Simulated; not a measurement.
**LiNbO2: the band gap up the ladder of functionals**

One table from this session's results is given with a row withheld; the runs are named, their logs left out.

Program: an electronic-structure code. PAW datasets, plane waves. Calculated at 0 K for a non-magnetic cell.

## The system as given

The cell was relaxed beforehand with r2SCAN.

It is hexagonal, P6_3/mmc (No. 194); conventional cell a = 2.903 Å, c = 10.435 Å, 9.52 Å³ an atom. Around Li lie 6 O at 2.11 Å; around Nb lie 6 O at 2.14 Å; around O lie 3 Li at 2.11 Å and 3 Nb at 2.14 Å.

The structure in full:

```cif
data_structure
_symmetry_space_group_name_H-M 'P6_3/mmc'
_symmetry_Int_Tables_number 194
_cell_length_a 2.9032
_cell_length_b 2.9032
_cell_length_c 10.4352
_cell_angle_alpha 90.000
_cell_angle_beta 90.000
_cell_angle_gamma 120.000
_cell_volume 76.17
loop_
_atom_site_label
_atom_site_type_symbol
_atom_site_symmetry_multiplicity
_atom_site_Wyckoff_symbol
_atom_site_fract_x
_atom_site_fract_y
_atom_site_fract_z
_atom_site_occupancy
Li1 Li 2 a 0.00000 0.00000 0.00000 1
Nb1 Nb 2 d 0.33333 0.66667 0.75000 1
O1 O 4 f 0.33333 0.66667 0.12318 1
```

Set-up of the first run:

Contents of input.yaml:

```yaml
crystal:
  lattice:
    - [2.9032350218, 0.0, 0.0]
    - [-1.4516175109, 2.514275282, 0.0]
    - [0.0, 0.0, 10.4352469352]
  atoms:
    - { symbol: Li, position: [0.0, 0.0, 0.0] }
    - { symbol: Li, position: [0.0, 0.0, 0.5] }
    - { symbol: Nb, position: [0.3333333333, 0.6666666667, 0.75] }
    - { symbol: Nb, position: [0.6666666667, 0.3333333333, 0.25] }
    - { symbol: O, position: [0.3333333333, 0.6666666667, 0.1231797363] }
    - { symbol: O, position: [0.3333333333, 0.6666666667, 0.3768202637] }
    - { symbol: O, position: [0.6666666667, 0.3333333333, 0.6231797363] }
    - { symbol: O, position: [0.6666666667, 0.3333333333, 0.8768202637] }
kpoints:
  mp_grid: { grid: [12, 12, 4] }
  band_path:
    path:
      - [[0.0, 0.0, 0.0], [0.5, -5.665756928917e-17, -8.091481750665e-34], [0.3333333333333, 0.3333333333333, -1.545676888857e-33], [0.0, 0.0, 0.0], [9.706386177184e-53, -2.169437946626e-51, 0.5], [0.5, -5.665756928917e-17, 0.5], [0.3333333333333, 0.3333333333333, 0.5], [9.706386177184e-53, -2.169437946626e-51, 0.5]]
      - [[0.5, -5.665756928917e-17, 0.5], [0.5, -5.665756928917e-17, -8.091481750665e-34]]
      - [[0.3333333333333, 0.3333333333333, 0.5], [0.3333333333333, 0.3333333333333, -1.545676888857e-33]]
    npoints: 10
hamiltonian:
  xc: pbe
scf:
  occupations: { method: fermi_dirac, width: 0.02 }
  n_extra_bands: 6
output:
  forces: true
  stress: true
  eigenvalues: true
```

Launch:

```
> dft run input.yaml --threads 4 --pin off --max-ram 5529MiB --backend cpu --events-out ev --progress --plain --runs-dir out
```

Among the steps run: Band structure with PBE; r2SCAN at the same geometry; HSE06 at the same geometry; Single point with PBE+SOC; PBE0 at the same geometry.

One of the session's tables, all rows but one given; the rest of the session is left out.

| level | gap (eV) |
| --- | --- |
| PBE | 1.66 |
| r2SCAN | ? |
| HSE06 | 2.41 |
| PBE+SOC | 1.61 |
| PBE0 | 3.11 |

**Question.** Estimate the row for r2SCAN.

As computed: gap (eV): 1.84. In the column «gap (eV)» it lies between PBE (1.66) and HSE06 (2.41).

Meshes: PBE 12×12×4, r2SCAN 12×12×4, HSE06 6×6×2, PBE+SOC 12×12×4, PBE0 6×6×2

PBE+SOC gives the least gap, 1.61 eV, and PBE0 the largest, 3.11 eV. PBE reaches 69 % of the HSE06 value, and r2SCAN 77 %. PBE0 lies 0.70 eV above HSE06, which differs from it by screening the long-range exchange.

Limits of these values: Warnings in the runs' records: stress scf threshold loose, stress exchange threshold loose.

Timing: 5 timed runs behind this (inputs of 8 atoms) took 3.7 to 42 s of wall time each (median 20 s), on 4 threads of Arm Neoverse V1. For example: PBE band structure, 3.7 s; r2SCAN single point, 5.9 s; PBE0 single point, 40 s; HSE06 single point, 42 s. Each time covers all that its run computed. The hosts were shared, so the times are rough. The program was a development build.
